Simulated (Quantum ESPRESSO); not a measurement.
# CrB2 (P6/mmm) in Quantum ESPRESSO: further runs

One crystal, CrB2, is run at these levels: LDA, PBEsol; tasks: phonons, Wannier functions.

Program: Quantum ESPRESSO 7.5. These are calculated values, not measurements. Logs are shortened: lines on timing, memory, paths and dates and some standing lists are left out, and cuts for length are marked.

## 1. Starting point

It takes space group P6/mmm (No. 191, hexagonal). Conventional cell: a = 2.970 Å, b = 2.970 Å, c = 3.070 Å, α = 90.00°, β = 90.00°, γ = 120.00°. Cr (site symmetry 6/mmm) has 12 B at 2.30 Å as nearest neighbours. B (site symmetry -6m2) is surrounded by 3 B at 1.71 Å.

## 2. Phonons, LDA, collinear spin, ferromagnetic start

Contents of pw.in:

```
&CONTROL
  calculation = 'scf'
  prefix = 'pwscf'
  outdir = './tmp'
  pseudo_dir = './pseudo'
  tprnfor = .true.
  tstress = .true.
  disk_io = 'low'
/
&SYSTEM
  ibrav = 0
  nat = 3
  ntyp = 2
  ecutwfc = 52
  ecutrho = 312
  nbnd = 19
  occupations = 'smearing'
  smearing = 'mv'
  degauss = 0.01999163
  nspin = 2
  starting_magnetization(1) = 0.2143
  starting_magnetization(2) = 0
/
&ELECTRONS
  conv_thr = 6d-10
  electron_maxstep = 120
  mixing_beta = 0.3
/
ATOMIC_SPECIES
Cr    51.9961 Cr.LDA_PW-JTH.UPF
B     10.8100 B.LDA_PW-JTH.UPF
CELL_PARAMETERS angstrom
   2.9700000000    0.0000000000    0.0000000000
  -1.4850000000    2.5720954492    0.0000000000
   0.0000000000    0.0000000000    3.0700000000
ATOMIC_POSITIONS crystal
Cr     0.0000000000    0.0000000000    0.0000000000
B      0.6666666667    0.3333333333    0.5000000000
B      0.3333333333    0.6666666667    0.5000000000
K_POINTS automatic
10 10 9 0 0 0
```

Contents of relax.in:

```
&CONTROL
  calculation = 'vc-relax'
  prefix = 'pwscf'
  outdir = './tmp'
  pseudo_dir = './pseudo'
  tprnfor = .true.
  tstress = .true.
  disk_io = 'low'
  nstep = 40
  forc_conv_thr = 0.0001
  etot_conv_thr = 1d-06
/
&SYSTEM
  ibrav = 0
  nat = 3
  ntyp = 2
  ecutwfc = 52
  ecutrho = 312
  nbnd = 19
  occupations = 'smearing'
  smearing = 'mv'
  degauss = 0.01999163
  nspin = 2
  starting_magnetization(1) = 0.2143
  starting_magnetization(2) = 0
/
&ELECTRONS
  conv_thr = 6d-10
  electron_maxstep = 120
  mixing_beta = 0.3
/
&IONS
  ion_dynamics = 'bfgs'
/
&CELL
  cell_dynamics = 'bfgs'
  press = 0
  press_conv_thr = 0.2
/
ATOMIC_SPECIES
Cr    51.9961 Cr.LDA_PW-JTH.UPF
B     10.8100 B.LDA_PW-JTH.UPF
CELL_PARAMETERS angstrom
   2.9700000000    0.0000000000    0.0000000000
  -1.4850000000    2.5720954492    0.0000000000
   0.0000000000    0.0000000000    3.0700000000
ATOMIC_POSITIONS crystal
Cr     0.0000000000    0.0000000000    0.0000000000
B      0.6666666667    0.3333333333    0.5000000000
B      0.3333333333    0.6666666667    0.5000000000
K_POINTS automatic
10 10 9 0 0 0
```

Contents of scf2.in:

```
&CONTROL
  calculation = 'scf'
  prefix = 'pwscf'
  outdir = './tmp'
  pseudo_dir = './pseudo'
  tprnfor = .true.
  tstress = .true.
  disk_io = 'low'
/
&SYSTEM
  ibrav = 0
  nat = 3
  ntyp = 2
  ecutwfc = 52
  ecutrho = 312
  nbnd = 19
  occupations = 'smearing'
  smearing = 'mv'
  degauss = 0.01999163
  nspin = 2
  starting_magnetization(1) = 0.2143
  starting_magnetization(2) = 0
/
&ELECTRONS
  conv_thr = 1d-13
  electron_maxstep = 120
  mixing_beta = 0.3
  startingpot = 'file'
  startingwfc = 'file'
/
ATOMIC_SPECIES
Cr    51.9961 Cr.LDA_PW-JTH.UPF
B     10.8100 B.LDA_PW-JTH.UPF
CELL_PARAMETERS angstrom
   2.9506222380    0.0000000000    0.0000000000
  -1.4753111190    2.5553138151    0.0000000000
   0.0000000000    0.0000000000    2.8643482531
ATOMIC_POSITIONS crystal
Cr     0.0000000000    0.0000000000    0.0000000000
B      0.6666666667    0.3333333333    0.5000000000
B      0.3333333333    0.6666666667    0.5000000000
K_POINTS automatic
10 10 9 0 0 0
```

Contents of ph.in:

```
phonons of CrB2
&INPUTPH
  prefix = 'pwscf'
  outdir = './tmp'
  tr2_ph = 1d-16
  fildyn = 'dyn'
  niter_ph = 60
  alpha_mix(1) = 0.4
/
0.0000000000 0.0000000000 0.0000000000
```

Contents of dynmat.in:

```
&INPUT
  fildyn = 'dyn'
  asr = 'crystal'
  filout = 'dynmat.disp'
  fileig = 'dynmat.eig'
/
```

Potentials or basis: JTH 2.0 LDA.

On the command line:

```sh
> OMP_NUM_THREADS=1 pw.x -in pw.in > pw.out
> OMP_NUM_THREADS=1 pw.x -in relax.in > relax.out
> OMP_NUM_THREADS=1 pw.x -in scf2.in > scf2.out
> OMP_NUM_THREADS=1 ph.x -in ph.in > ph.out
> OMP_NUM_THREADS=1 dynmat.x -in dynmat.in > dynmat.out
```

pw.out:

```text
This program is part of the open-source Quantum ESPRESSO suite
     for quantum simulation of materials; please cite
         "P. Giannozzi et al., J. Phys.:Condens. Matter 21 395502 (2009);
         "P. Giannozzi et al., J. Phys.:Condens. Matter 29 465901 (2017);
         "P. Giannozzi et al., J. Chem. Phys. 152 154105 (2020);
     in publications or presentations arising from this work. More details at

     file Cr.LDA_PW-JTH.UPF: wavefunction(s)  3S 4S 3P 0P 3D 0D renormalized
     file B.LDA_PW-JTH.UPF: wavefunction(s)  2S 0S 2P 0P renormalized
     Message from routine setup:
     using ibrav=0 with symmetry is DISCOURAGED, use correct ibrav instead

     G-vector sticks info
     --------------------
     sticks:   dense  smooth     PW     G-vecs:    dense   smooth      PW
     Sum         673     451    139                14805     8025    1413

     Using Slab Decomposition

     bravais-lattice index     =            0
     lattice parameter (alat)  =       5.6125  a.u.
     unit-cell volume          =     158.2627 (a.u.)^3
     number of atoms/cell      =            3
     number of atomic types    =            2
     number of electrons       =        20.00
     number of Kohn-Sham states=           19
     kinetic-energy cutoff     =      52.0000  Ry
     charge density cutoff     =     312.0000  Ry
     scf convergence threshold =      6.0E-10
     mixing beta               =       0.3000
     number of iterations used =            8  plain     mixing
     Exchange-correlation= SLA PW NOGX NOGC
                           (   1   4   0   0   0   0   0)

     celldm(1)=   5.612487  celldm(2)=   0.000000  celldm(3)=   0.000000
     celldm(4)=   0.000000  celldm(5)=   0.000000  celldm(6)=   0.000000

     crystal axes: (cart. coord. in units of alat)
               a(1) = (   1.000000   0.000000   0.000000 )
               a(2) = (  -0.500000   0.866025   0.000000 )
               a(3) = (   0.000000   0.000000   1.033670 )

     reciprocal axes: (cart. coord. in units 2 pi/alat)
               b(1) = (  1.000000  0.577350 -0.000000 )
               b(2) = (  0.000000  1.154701  0.000000 )
               b(3) = (  0.000000 -0.000000  0.967427 )

     PseudoPot. # 1 for Cr read from file:
     Cr.LDA_PW-JTH.UPF
     Pseudo is Projector augmented-wave + core cor, Zval = 14.0
     Generated using ATOMPAW code
     Shape of augmentation charge: SINC**2
     Using radial grid of 1031 points,  6 beta functions with:
                l(1) =   0
                l(2) =   0
                l(3) =   1
                l(4) =   1
                l(5) =   2
                l(6) =   2
     Q(r) pseudized with 0 coefficients

     PseudoPot. # 2 for B  read from file:
     B.LDA_PW-JTH.UPF
     Pseudo is Projector augmented-wave + core cor, Zval =  3.0
     Generated using ATOMPAW code
     Shape of augmentation charge: SINC**2
     Using radial grid of  906 points,  4 beta functions with:
                l(1) =   0
                l(2) =   0
                l(3) =   1
                l(4) =   1
     Q(r) pseudized with 0 coefficients

     atomic species   valence    mass     pseudopotential
     Cr               14.00    51.99610     Cr( 1.00)
     B                 3.00    10.81000     B ( 1.00)

     Starting magnetic structure
     atomic species   magnetization
     Cr              0.214
     B               0.000

     24 Sym. Ops., with inversion, found

   Cartesian axes

     site n.     atom                  positions (alat units)
         1        Cr     tau(   1) = (   0.0000000   0.0000000   0.0000000  )
         2        B      tau(   2) = (   0.5000000   0.2886751   0.5168350  )
         3        B      tau(   3) = (  -0.0000000   0.5773503   0.5168350  )

     number of k points=    70  Marzari-Vanderbilt smearing, width (Ry)=  0.0200
                       cart. coord. in units 2pi/alat
        k(    1) = (   0.0000000   0.0000000   0.0000000), wk =   0.0011111
        k(    2) = (   0.0000000   0.0000000   0.1074919), wk =   0.0022222
        k(    3) = (   0.0000000   0.0000000   0.2149837), wk =   0.0022222
        k(    4) = (   0.0000000   0.0000000   0.3224756), wk =   0.0022222
        k(    5) = (   0.0000000   0.0000000   0.4299674), wk =   0.0022222
        k(    6) = (   0.0000000   0.1154701   0.0000000), wk =   0.0066667
[... 62 lines left out ...]
        k(   69) = (   0.3000000   0.5196152   0.3224756), wk =   0.0133333
        k(   70) = (   0.3000000   0.5196152   0.4299674), wk =   0.0133333

     Dense  grid:    14805 G-vectors     FFT dimensions: (  32,  32,  36)

     Smooth grid:     8025 G-vectors     FFT dimensions: (  25,  25,  27)

     Generating pointlists ...
     new r_m :   0.3196 (alat units)  1.7940 (a.u.) for type    1
     new r_m :   0.2382 (alat units)  1.3367 (a.u.) for type    2

     Initial potential from superposition of free atoms

     starting charge      19.9983, renormalised to      20.0000
     Starting wfcs are   34 randomized atomic wfcs

     Self-consistent Calculation

     iteration #  1     ecut=    52.00 Ry     beta= 0.30
     Davidson diagonalization with overlap
     ethr =  1.00E-02,  avg # of iterations =  4.5

     total energy              =    -265.20152372 Ry
     estimated scf accuracy    <       2.92702306 Ry

     total magnetization       =     0.96 Bohr mag/cell
     absolute magnetization    =     1.02 Bohr mag/cell

     iteration #  2     ecut=    52.00 Ry     beta= 0.30
     Davidson diagonalization with overlap
     ethr =  1.00E-02,  avg # of iterations =  2.1

     total energy              =    -265.84599914 Ry
     estimated scf accuracy    <       1.64259338 Ry

     total magnetization       =     1.75 Bohr mag/cell
     absolute magnetization    =     2.08 Bohr mag/cell

     iteration #  3     ecut=    52.00 Ry     beta= 0.30
     Davidson diagonalization with overlap
     ethr =  8.21E-03,  avg # of iterations =  1.0

     total energy              =    -266.12997670 Ry
     estimated scf accuracy    <       0.03593306 Ry

     total magnetization       =     1.69 Bohr mag/cell
     absolute magnetization    =     1.80 Bohr mag/cell

     iteration #  4     ecut=    52.00 Ry     beta= 0.30
     Davidson diagonalization with overlap
     ethr =  1.80E-04,  avg # of iterations =  2.7

     total energy              =    -266.14265041 Ry
     estimated scf accuracy    <       0.01604782 Ry

     total magnetization       =     1.62 Bohr mag/cell
     absolute magnetization    =     1.79 Bohr mag/cell

     iteration #  5     ecut=    52.00 Ry     beta= 0.30
     Davidson diagonalization with overlap
     ethr =  8.02E-05,  avg # of iterations =  1.5

     total energy              =    -266.14469202 Ry
     estimated scf accuracy    <       0.00403223 Ry

     total magnetization       =     1.47 Bohr mag/cell
     absolute magnetization    =     1.63 Bohr mag/cell

     iteration #  6     ecut=    52.00 Ry     beta= 0.30
     Davidson diagonalization with overlap
     ethr =  2.02E-05,  avg # of iterations =  2.4

     total energy              =    -266.14591801 Ry
     estimated scf accuracy    <       0.00208889 Ry

     total magnetization       =     1.28 Bohr mag/cell
     absolute magnetization    =     1.41 Bohr mag/cell

     iteration #  7     ecut=    52.00 Ry     beta= 0.30
     Davidson diagonalization with overlap
     ethr =  1.04E-05,  avg # of iterations =  1.2

     total energy              =    -266.14615227 Ry
     estimated scf accuracy    <       0.00080130 Ry

     total magnetization       =     1.23 Bohr mag/cell
     absolute magnetization    =     1.34 Bohr mag/cell

     iteration #  8     ecut=    52.00 Ry     beta= 0.30
     Davidson diagonalization with overlap
     ethr =  4.01E-06,  avg # of iterations =  1.5

     total energy              =    -266.14660594 Ry
     estimated scf accuracy    <       0.00020532 Ry

     total magnetization       =     1.11 Bohr mag/cell
     absolute magnetization    =     1.19 Bohr mag/cell

     iteration #  9     ecut=    52.00 Ry     beta= 0.30
     Davidson diagonalization with overlap
     ethr =  1.03E-06,  avg # of iterations =  2.0

     total energy              =    -266.14616763 Ry
     estimated scf accuracy    <       0.00007035 Ry

     total magnetization       =     1.01 Bohr mag/cell
     absolute magnetization    =     1.07 Bohr mag/cell

     iteration # 10     ecut=    52.00 Ry     beta= 0.30
     Davidson diagonalization with overlap
     ethr =  3.52E-07,  avg # of iterations =  2.6

     total energy              =    -266.14702473 Ry
     estimated scf accuracy    <       0.00000705 Ry

     total magnetization       =     0.81 Bohr mag/cell
     absolute magnetization    =     0.83 Bohr mag/cell

     iteration # 11     ecut=    52.00 Ry     beta= 0.30
     Davidson diagonalization with overlap
     ethr =  3.52E-08,  avg # of iterations =  2.7

     total energy              =    -266.14709384 Ry
     estimated scf accuracy    <       0.00000107 Ry

     total magnetization       =     0.75 Bohr mag/cell
     absolute magnetization    =     0.77 Bohr mag/cell

     iteration # 12     ecut=    52.00 Ry     beta= 0.30
     Davidson diagonalization with overlap
     ethr =  5.37E-09,  avg # of iterations =  2.4

     total energy              =    -266.14711044 Ry
     estimated scf accuracy    <       0.00000066 Ry

     total magnetization       =     0.77 Bohr mag/cell
     absolute magnetization    =     0.80 Bohr mag/cell

     iteration # 13     ecut=    52.00 Ry     beta= 0.30
     Davidson diagonalization with overlap
     ethr =  3.31E-09,  avg # of iterations =  1.9

     total energy              =    -266.14711044 Ry
     estimated scf accuracy    <       0.00000017 Ry

     total magnetization       =     0.76 Bohr mag/cell
     absolute magnetization    =     0.78 Bohr mag/cell

     iteration # 14     ecut=    52.00 Ry     beta= 0.30
     Davidson diagonalization with overlap
     ethr =  8.64E-10,  avg # of iterations =  2.7

     total energy              =    -266.14711357 Ry
     estimated scf accuracy    <       0.00000003 Ry

     total magnetization       =     0.75 Bohr mag/cell
     absolute magnetization    =     0.77 Bohr mag/cell

     iteration # 15     ecut=    52.00 Ry     beta= 0.30
     Davidson diagonalization with overlap
     ethr =  1.71E-10,  avg # of iterations =  2.1

     total energy              =    -266.14711381 Ry
     estimated scf accuracy    <          7.7E-09 Ry

     total magnetization       =     0.75 Bohr mag/cell
     absolute magnetization    =     0.77 Bohr mag/cell

     iteration # 16     ecut=    52.00 Ry     beta= 0.30
     Davidson diagonalization with overlap
     ethr =  3.86E-11,  avg # of iterations =  2.0

     total energy              =    -266.14711382 Ry
     estimated scf accuracy    <          8.2E-10 Ry

     total magnetization       =     0.75 Bohr mag/cell
     absolute magnetization    =     0.78 Bohr mag/cell

     iteration # 17     ecut=    52.00 Ry     beta= 0.30
     Davidson diagonalization with overlap
     ethr =  4.12E-12,  avg # of iterations =  2.3

     Magnetic moment per site  (integrated on atomic sphere of radius R)
     atom   1 (R=0.320)  charge= 11.8346  magn=  0.6968
     atom   2 (R=0.238)  charge=  1.3343  magn= -0.0030
     atom   3 (R=0.238)  charge=  1.3343  magn= -0.0030

     End of self-consistent calculation

     Number of k-points >= 100: set verbosity='high' to print the bands.

     the Fermi energy is    16.6546 ev

!    total energy              =    -266.14711382 Ry
     total all-electron energy =      -266.147114 Ry
     estimated scf accuracy    <          1.6E-10 Ry
     smearing contrib. (-TS)   =      -0.00121077 Ry
     internal energy E=F+TS    =    -266.14590306 Ry

     The total energy is F=E-TS. E is the sum of the following terms:
     one-electron contribution =     -67.96886294 Ry
     hartree contribution      =      40.43060139 Ry
     xc contribution           =     -23.53680853 Ry
     ewald contribution        =    -136.36598398 Ry
     one-center paw contrib.   =     -78.70484900 Ry

     total magnetization       =     0.75 Bohr mag/cell
     absolute magnetization    =     0.78 Bohr mag/cell

     convergence has been achieved in  17 iterations

     Forces acting on atoms (cartesian axes, Ry/au):

     atom    1 type  1   force =    -0.00000000   -0.00000000    0.00000000
     atom    2 type  2   force =     0.00000000   -0.00000000    0.00000000
     atom    3 type  2   force =     0.00000000   -0.00000000   -0.00000000

     Total force =     0.000000     Total SCF correction =     0.000000

     Computing stress (Cartesian axis) and pressure

          total   stress  (Ry/bohr**3)                   (kbar)     P=     -185.10
  -0.00114133  -0.00000000   0.00000000         -167.90       -0.00        0.00
  -0.00000000  -0.00114133   0.00000000           -0.00     -167.90        0.00
   0.00000000   0.00000000  -0.00149221            0.00        0.00     -219.51

=------------------------------------------------------------------------------=
   JOB DONE.
=------------------------------------------------------------------------------=
```

Run time: 32 min. Hardware: 1 thread of Arm Neoverse N1, shared host; peak memory 0.13 GiB.

What came out:

- Free energy: -3621.2484 eV
- Relaxed volume: 7.20 Å³/atom
- Relaxed cell: a = 2.951 Å, b = 2.951 Å, c = 2.864 Å, α = 90.00°, β = 90.00°, γ = 120.00°
- Space group after relaxing (to 0.05 Å): P6/mmm (No. 191)
- Pressure after relaxing: 0.0 GPa
- Band gap on the k mesh: none (metal or under the smearing width)
- Net moment: 0.00 μB per cell
- Absolute moment: 0.00 μB per cell
- Valence electrons inside the program's atomic spheres: Cr 11.83; B 1.33
- Highest phonon frequency at Γ: 957 cm⁻¹

The path:
| step | energy change (eV) | largest force (eV/Å) | pressure (GPa) | volume (Å³) |
| --- | --- | --- | --- | --- |
| 1 | 0.0000 | 0.0000 | -18.51 | 23.45 |
| 2 | -0.0963 | 0.0000 | 7.73 | 21.31 |
| 3 | -0.1206 | 0.0000 | -0.30 | 21.77 |
| 4 | -0.1299 | 0.0000 | -1.17 | 21.75 |
| 5 | -0.1331 | 0.0000 | -0.19 | 21.60 |
| 6 | -0.1332 | 0.0000 | -0.09 | 21.60 |
| 7 | -0.1332 | 0.0000 | -0.01 | 21.60 |

Final structure:
```cif
data_structure
_symmetry_space_group_name_H-M 'P 1'
_symmetry_Int_Tables_number 1
_cell_length_a 2.9506
_cell_length_b 2.9506
_cell_length_c 2.8643
_cell_angle_alpha 90.000
_cell_angle_beta 90.000
_cell_angle_gamma 120.000
_cell_volume 21.60
loop_
_atom_site_label
_atom_site_type_symbol
_atom_site_fract_x
_atom_site_fract_y
_atom_site_fract_z
_atom_site_occupancy
Cr1 Cr 0.00000 0.00000 0.00000 1
B1 B 0.66667 0.33333 0.50000 1
B2 B 0.33333 0.66667 0.50000 1
```

Phonon frequencies in cm⁻¹ (negative: imaginary):
```csv
q point,frequencies
"(0.000, 0.000, 0.000)",-4 1 1 453 453 461 558 957 957
```

Optical modes at Γ, degenerate ones joined:
```
cm⁻¹  components  symmetry  active in
 453           2       E1u         IR
 461           1       A2u         IR
 558           1       B1g     silent
 957           2       E2g      Raman
```

Caveat: the mesh is thin for the phonons of a metal; the starting moments collapsed, and a magnetic state may lie lower.

(Continued in part 2 of 2.)
